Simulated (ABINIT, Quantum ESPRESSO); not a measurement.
This is a calculation of NbRu for Quantum ESPRESSO 7.5. 

pw.in

```
&CONTROL
  calculation = 'scf'
  prefix = 'pwscf'
  outdir = './tmp'
  pseudo_dir = './pseudo'
  tprnfor = .true.
  tstress = .true.
  disk_io = 'low'
/
&SYSTEM
  ibrav = 0
  celldm(1) = 8
  nat = 2
  ntyp = 2
  ecutwfc = 45
  ecutrho = 360
  nbnd = 22
  occupations = 'smearing'
  smearing = 'fd'
  degauss = 0.00367493
/
&ELECTRONS
  conv_thr = 4d-10
  electron_maxstep = 120
  mixing_beta = 0.5
/
ATOMIC_SPECIES
Ru   101.0700 ru_pbesol_v1.2.uspp.F.UPF
Nb    92.9064 nb_pbesol_v1.uspp.F.UPF
CELL_PARAMETERS alat
  0.7086472967347   0.0000000000000   0.0000000000000
  0.0000000000000   0.7086472967347   0.0000000000000
  0.0000000000000   0.0000000000000   0.7984092876544
ATOMIC_POSITIONS crystal
Ru     0.5000000000    0.5000000000    0.5000000000
Nb     0.0000000000    0.0000000000    0.0000000000
K_POINTS automatic
9 9 8 0 0 0
```

Contents of pp_density.in:

```
&INPUTPP
  prefix = 'pwscf'
  outdir = './tmp'
  filplot = 'density.dat'
  plot_num = 0
/
&PLOT
  nfile = 1
  filepp(1) = 'density.dat'
  iflag = 3
  output_format = 6
  fileout = 'density.cube'
/
```

File pp_potential.in:

```
&INPUTPP
  prefix = 'pwscf'
  outdir = './tmp'
  filplot = 'potential.dat'
  plot_num = 11
/
&PLOT
  nfile = 1
  filepp(1) = 'potential.dat'
  iflag = 3
  output_format = 6
  fileout = 'potential.cube'
/
```

Potentials or basis: GBRV 1.5 PBEsol.

Launch:

```sh
$ OMP_NUM_THREADS=1 mpirun -n 2 pw.x -nk 2 -in pw.in > pw.out
$ OMP_NUM_THREADS=1 mpirun -n 1 pp.x -in pp_density.in > pp_density.out
$ OMP_NUM_THREADS=1 mpirun -n 1 pp.x -in pp_potential.in > pp_potential.out
```

Task: Set up the same calculation for ABINIT 10.8.3 (patched build). Potentials or basis there: PseudoDojo NC SR PBEsol v0.4.1 standard, cutoff 1143 eV.

Result: As run (cutoffs and basis follow the program's own potentials, and thresholds, step limits or extra output files can differ):

File run.abi:

```
pp_dirpath "./"
pseudos "Ru.upf, Nb.upf"

acell 3.0 3.0 3.38 Angstrom
rprim
     1.0000000000     0.0000000000     0.0000000000
     0.0000000000     1.0000000000     0.0000000000
     0.0000000000     0.0000000000     1.0000000000
ntypat 2
znucl 44 41
natom 2
typat 1 2
xred
     0.5000000000     0.5000000000     0.5000000000
     0.0000000000     0.0000000000     0.0000000000

ecut 42.0

kptopt 1
ngkpt 9 9 8
nshiftk 1
shiftk 0.0 0.0 0.0

ixc -116133

nband 19
occopt 3
tsmear 0.05 eV

nstep 100
tolvrs 1.0e-10

iomode 3
prtwf 0
prtden 0
prteig 0
prtebands 0
enunit 2
```

Potentials or basis: PseudoDojo NC SR PBEsol v0.4.1 standard.

The run is started by

```bash
$ abinit run.abi > log 2>&1
```

Both were run:

|  | Quantum ESPRESSO | ABINIT |
| --- | --- | --- |
| Pressure | 4.1 GPa | 4.9 GPa |

Pressure is positive in compression.

Wall-clock times with 2 atoms in the input: PBEsol single point in Quantum ESPRESSO, 26 s on 2 MPI ranks of Arm Neoverse N1. Each time covers all that its run computed. The hosts were shared with other jobs, which can slow a run.
